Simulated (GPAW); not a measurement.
The system is MnIr.

```xyz
2
Lattice="2.7259 0.0000 0.0000 0.0000 2.7259 0.0000 0.0000 0.0000 3.6430" Properties=species:S:1:pos:R:3 pbc="T T T"
Ir    0.0000    0.0000    0.0000
Mn    1.3629    1.3629    1.8215
```

Base run:

```yaml
Program: GPAW 26.7.0
Functional: PBEsol
Potentials_or_basis: PAW data sets generated in the run's folder for this functional
Cutoff: 600 eV
Basis: pw
k_mesh: 10 × 10 × 7
Occupations: fermi-dirac, width 0.05 eV
Spin: collinear spin, ferromagnetic start
Starting_moments: "[0.6, 4.0] μB"
```

Its results: pressure -20.1 GPa; net moment 1.53 μB per cell; site moments Ir -0.15; Mn +1.63 μB.

**Question.** The run is repeated on the same cell with these changes: k mesh from 10 × 10 × 7 to 8 × 8 × 6. What comes out?

**Answer.** Pressure -20.7 GPa; net moment 1.44 μB per cell; site moments Ir -0.16; Mn +1.55 μB.

Caveats: so large a pressure means that the cell lies far from this level's equilibrium, or that cutoff or potentials fall short (some runs).

Wall time of the runs with 2 atoms in the input: PBEsol single point, 1.8 min; PBEsol band structure, 1.8 min. They ran on one thread of Arm Neoverse V2. This isn't a like-for-like benchmark. The hosts were shared with other jobs.
